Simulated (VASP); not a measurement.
## VASP 6.6.1 run: AlGaN2

INCAR

```
ADDGRID = .TRUE.
PREC = Accurate
NBANDS = 21
SIGMA = 0.02
ISIF = 2
LASPH = .TRUE.
NSW = 0
LCHARG = .FALSE.
ISMEAR = -1
NELM = 120
IBRION = -1
LREAL = Auto
METAGGA = TPSS
LWAVE = .FALSE.
ENCUT = 520
EDIFF = 1E-7
```

KPOINTS

```
KPOINTS created by Atomic Simulation Environment
0
Gamma
8 8 6
0 0 0
```

POSCAR

```
Al Ga N
 1.0000000000000000
     3.2909988873999998    0.0000000000000000    0.0000000000000000
     0.0000000000000000    3.2909988873999998    0.0000000000000000
     0.0000000000000000    0.0000000000000000    4.6376654479999999
 Al  Ga  N
   1   1   2
Cartesian
  1.6454994436999997  1.6454994436999997  2.3188327240000000
  0.0000000000000000 -0.0000000000000000 -0.0000000000000000
  1.6454994436999997  0.0000000000000000  3.4268759948265397
 -0.0000000000000000  1.6454994436999997  1.2107894531734595
```

The recommended PBE PAW datasets give the neutral cell 26 valence electrons.

Command

```
mpirun -np 1 vasp_std
```

Task: Predict the outcome of this run.

Result: It converged. Results: gap between bands v and c on the k mesh 1.83 eV; least direct gap on the k mesh 1.83 eV; pressure -18.6 GPa; largest force 0.10 eV/Å. Band v is the last that the valence electrons fill when counted band by band, and c is the next.

OSZICAR

```
N       E                     dE             d eps       ncg     rms          rms(c)
DAV:   1     0.158998901932E+03    0.15900E+03   -0.13053E+04  2766   0.175E+03
DAV:   2    -0.180502571324E+02   -0.17705E+03   -0.16587E+03  2764   0.406E+02
DAV:   3    -0.379264906694E+02   -0.19876E+02   -0.19613E+02  3036   0.108E+02
DAV:   4    -0.384746968089E+02   -0.54821E+00   -0.54687E+00  3075   0.193E+01
DAV:   5    -0.384852486014E+02   -0.10552E-01   -0.10551E-01  2945   0.255E+00    0.973E+00
DAV:   6    -0.433398779621E+02   -0.48546E+01   -0.92362E+00  3081   0.368E+01    0.550E+00
DAV:   7    -0.426715349220E+02    0.66834E+00   -0.50377E+00  3803   0.236E+01    0.251E+00
DAV:   8    -0.426672747231E+02    0.42602E-02   -0.52870E-01  2871   0.920E+00    0.164E+00
DAV:   9    -0.426806168232E+02   -0.13342E-01   -0.52868E-02  2814   0.202E+00    0.639E-01
DAV:  10    -0.426730036267E+02    0.76132E-02   -0.49067E-02  3881   0.281E+00    0.267E-01
DAV:  11    -0.426740692215E+02   -0.10656E-02   -0.43518E-03  2650   0.529E-01    0.179E-01
DAV:  12    -0.426735683541E+02    0.50087E-03   -0.17360E-03  3484   0.447E-01    0.241E-02
DAV:  13    -0.426736266154E+02   -0.58261E-04   -0.23063E-04  2710   0.101E-01    0.217E-02
DAV:  14    -0.426736255952E+02    0.10202E-05   -0.35054E-06  3559   0.161E-02    0.157E-02
DAV:  15    -0.426736244359E+02    0.11593E-05   -0.25563E-06  3163   0.164E-02    0.520E-03
DAV:  16    -0.426736242351E+02    0.20083E-06   -0.35898E-07  2798   0.429E-03    0.822E-04
DAV:  17    -0.426736241967E+02    0.38392E-07   -0.45011E-08  1475   0.271E-03
   1 F= -.42673624E+02 E0= -.42673624E+02  d E =-.103768E-10
```

On sound settings PBE gives a gap of 1.85 eV on its mesh and a pressure of -16.4 GPa for the intended cell.

Timing: the VASP run behind this (4 atoms in its input) needed 2.9 min (wall time) on one MPI rank of Intel Xeon Platinum 8488C. The host was shared with other jobs.
